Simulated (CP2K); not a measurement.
Te2W in CP2K: the effect of Hubbard term

Crystal: Te2W.

```
W Te
1.0
     3.49600    0.00000    0.00000
     0.00000    6.28200    0.00000
     0.00000    0.00000   14.07000
W Te
4 8
Direct
  0.00000 0.90050 0.50000
  0.50000 0.09950 0.00000
  0.50000 0.54140 0.51490
  0.00000 0.45860 0.01490
  0.50000 0.80020 0.36000
  0.00000 0.19980 0.86000
  0.00000 0.85170 0.11070
  0.50000 0.14830 0.61070
  0.50000 0.35590 0.15510
  0.00000 0.64410 0.65510
  0.00000 0.29410 0.40350
  0.50000 0.70590 0.90350
```

Alike in all runs:

| Item | Value |
| --- | --- |
| Program | CP2K 2026.2 |
| Task | single point |
| Functional | PBEsol |
| Potentials or basis | GTH_POTENTIALS W GTH-PBE-q14, Te GTH-PBE-q6; DZVP-MOLOPT-SR-GTH basis |
| Density cutoff | 6123 eV |
| k mesh | 6 × 4 × 2 |
| Occupations | fermi-dirac, width 0.05 eV |
| Spin | no spin polarisation |
| SCF solver | diagonalisation with k points |
| Quickstep method | GPW |
| EPS_DEFAULT | 1.0E-10 |
| EPS_SCF | 1.0E-6 |
| MAX_SCF | 100 |
| SCF_GUESS | ATOMIC |
| k points reduced by the point group | yes |
| Mesh centred on Gamma | yes |

| Hubbard term | gap on the mesh (eV) | largest force (eV/Å) |
| --- | --- | --- |
| none | ? | ? |
| W d U = 2.0 eV | 0.08 | 0.49 |
| W d U = 4.0 eV | 0.14 | 0.57 |

Q: What does the run with Hubbard term none give?

A: gap on the mesh none; largest force 0.39 eV/Å.

Caveats: the potentials were made for another functional, which shifts forces and pressure; the basis of atomic orbitals isn't converged, which shifts pressures, moduli and gaps; this program's U acts on Mulliken populations of all basis functions of the shell, so it isn't the U of plane-wave codes (some runs); energies scatter by some meV and the pressure isn't listed (some runs); spin-orbit coupling is left out, which moves the levels of the heavy elements (some runs).

A k mesh can miss the band edges.

A gap of «none» marks a metal or a gap under the smearing width.

Wall times with 12 atoms in the input: PBEsol single point, 91 s; PBEsol+U single point (2 runs), 2.1 to 2.2 min each. They ran on one thread of Arm Neoverse V1. Launch command: `OMP_NUM_THREADS=1 cp2k.psmp -i te2w_scf.inp -o te2w_scf.out`. This isn't a like-for-like benchmark. The hosts were shared, so the times are rough.
